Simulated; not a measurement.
## ⁷⁵As nuclear quadrupole resonance in GaAsO4

Cell: a measured structure from the Crystallography Open Database (COD), its atoms then relaxed with PBE in this cell.

```cif
data_GaAsO4
_symmetry_space_group_name_H-M 'P3_121'
_symmetry_Int_Tables_number 152
_cell_length_a 4.9942
_cell_length_b 4.9942
_cell_length_c 11.3816
_cell_angle_alpha 90.000
_cell_angle_beta 90.000
_cell_angle_gamma 120.000
loop_
_atom_site_label
_atom_site_type_symbol
_atom_site_symmetry_multiplicity
_atom_site_Wyckoff_symbol
_atom_site_fract_x
_atom_site_fract_y
_atom_site_fract_z
Ga Ga 3 a 0.4465 0.0000 0.3333
As As 3 b 0.4456 0.0000 0.8333
O7 O 6 c 0.3913 0.3224 0.3805
O13 O 6 c 0.3902 0.2994 0.8697
```

One atom of each set is listed.

Computed with an electronic-structure code: DFT, PBE, plane waves and PAW, scalar-relativistic, 420 eV cutoff, Γ-centred 5×5×2 k-points, Fermi–Dirac smearing 0.02 eV.

⁷⁵As: I = 3/2, Q = 311.0 mb (year-2017 value). Static lattice, zero field.

Q: Predict the zero-field ⁷⁵As lines of each site.

A: For I = 3/2 there is one line, ν = (|C_Q|/2)(1 + η²/3)^½.

```json
{"site": "As", "atoms": "3", "V_zz (10²¹ V/m²)": "-0.77", "C_Q (MHz)": "-5.79", "η": "0.09", "line frequencies (MHz)": "2.90"}
```

A run of the calculation behind this (18 atoms in its input) took 79 s of wall time on one thread of Arm Neoverse V2. Launch command: `dft run input.yaml --threads 1 --pin off --max-ram 2560MiB --backend cpu --events-out ev --progress --plain --runs-dir out`. The host was shared, so the time is rough. The program was a development build.
